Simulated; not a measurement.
## How much do the gradients of MgH₂SeO₅ depend on the method?

Cell: a computed structure from the Materials Project (it need not be an observed phase).

```cif
data_MgH2SeO5
_symmetry_space_group_name_H-M 'C2/c'
_symmetry_Int_Tables_number 15
_cell_length_a 7.0391
_cell_length_b 8.2413
_cell_length_c 7.7828
_cell_angle_alpha 90.000
_cell_angle_beta 116.164
_cell_angle_gamma 90.000
loop_
_atom_site_label
_atom_site_type_symbol
_atom_site_symmetry_multiplicity
_atom_site_Wyckoff_symbol
_atom_site_fract_x
_atom_site_fract_y
_atom_site_fract_z
Mg Mg 4 d 0.2500 0.7500 0.0000
H H 8 f 0.0826 0.0504 0.2041
Se Se 4 e 0.5000 0.9154 0.7500
O9 O 8 f 0.5192 0.8009 0.5833
O13 O 8 f 0.7173 0.0328 0.8491
O17 O 4 e 0.5000 0.3772 0.7500
```

One atom of each set is listed; the run and its k-mesh use a cell of 18 atoms with edges of 5.42, 5.42, 7.78 Å.

First run. All values are calculated (DFT, PBE, plane waves and PAW, scalar-relativistic, 420 eV cutoff, Γ-centred 5×5×3 k-points, Fermi–Dirac smearing 0.02 eV), not measured.

| site | V_zz (10²¹ V/m²) | η |
| --- | --- | --- |
| Mg | 1.32 | 0.47 |
| H | 2.89 | 0.09 |
| Se | -1.80 | 0.88 |
| O9 | 17.91 | 0.07 |
| O13 | 17.43 | 0.22 |
| O17 | -10.76 | 0.93 |

Second run. The same atoms and settings, except that the functional is r2SCAN and the cutoff is 500 eV.

**Question.** What does the second run give?

**Answer.** 

```
site    V_zz     η  change of V_zz
  Mg    1.35  0.49           +0.03
   H    2.79  0.09           -0.10
  Se   -1.96  0.85           -0.16
  O9   18.46  0.07           +0.55
 O13   18.06  0.21           +0.63
 O17  -11.21  0.90           -0.45
```

The largest change of V_zz is on O13, from 17.43 to 18.06. In per cent, |V_zz| changes by +2 on Mg, -3 on H, +9 on Se, +3 to +4 on O (all sites that start above 0.5).

The lattice is static: at room temperature water may turn and average the couplings of its hydrogen.
For the first run: The largest force is 0.3 eV/Å, so the atoms aren't at the calculated equilibrium and relaxing them would move these values.
For the second run: At this cell the r2SCAN pressure is -6 GPa, so with r2SCAN the cell would shrink if it were relaxed. The entry's cell may itself be off. The largest force is 0.9 eV/Å, so the atoms aren't at the calculated equilibrium and relaxing them would move these values.

Of two timed runs behind this (inputs of 18 atoms), the shorter took 44 s of wall time and the longer 76 s, on one thread of Arm Neoverse V1. Launch command: `dft run input.yaml --threads 1 --pin off --max-ram 2560MiB --backend cpu --events-out ev --progress --plain --runs-dir out`. The hosts were shared, and the program was a development build.
